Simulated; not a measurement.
Runs of the program on Al2Cu. It takes space group P4/mmm (No. 123, tetragonal). The conventional cell has a = 4.105 Å, b = 4.105 Å, c = 2.891 Å, α = 90.00°, β = 90.00°, γ = 90.00°. Around Cu (site symmetry 4/mmm) lie 8 Al at 2.51 Å. Al (site symmetry mmm) has 4 Cu at 2.51 Å as nearest neighbours. The cell comes from a database or a generator and needn't be the stable form of this composition.

| task | level | potentials or basis | cutoff (eV) | basis error allowed | pressure (GPa) | V0 of scaled cells (Å³/atom) | B0 (GPa) |
| --- | --- | --- | --- | --- | --- | --- | --- |
| band structure | PBEsol | all-electron LAPW, non-relativistic | 232 | 0.002 eV/atom | -1.1 | - | - |
| equation of state | r2SCAN | all-electron LAPW, scalar-relativistic | - | 0.002 eV/atom | - | 15.89 | 102 |
| band structure | PBEsol | all-electron LAPW, inner shells corrected to Dirac's equation | 232 | 0.002 eV/atom | -2.4 | - | - |
| equation of state | LDA | all-electron LAPW, scalar-relativistic | - | 0.002 eV/atom | - | (a) | (b) |
| band structure | PBEsol | all-electron LAPW, scalar-relativistic | 232 | 0.002 eV/atom | -2.4 | - | - |
| band structure | PBEsol | all-electron PAW datasets made for the crystal | 220 | - | -2.4 | - | - |

Alike in all rows: no spin polarisation; cell as given; k mesh 7 × 7 × 9; smearing fermi-dirac 0.05 eV.

Task: Estimate the missing entries.

Result: (a) 15.36; (b) 104.

Caveats: the cell was scaled at fixed shape and fractional positions, which overstates the stiffness of a crystal with free parameters, most of all of layers and chains (some runs).

Not every run made on this cell is shown here.

Wall-clock times with 3 atoms in the input: PBEsol band structure (4 runs), 6.1 to 10 s each on 2 threads of Arm Neoverse V2; LDA equation of state, 30 s on 2 threads of Intel Xeon 6975P-C (Granite Rapids); r2SCAN equation of state, 38 s on 2 threads of Intel Xeon 6975P-C (Granite Rapids). The times give a sense of scale, and aren't a controlled comparison. The hosts were shared, so the times are rough. The program was a development build.
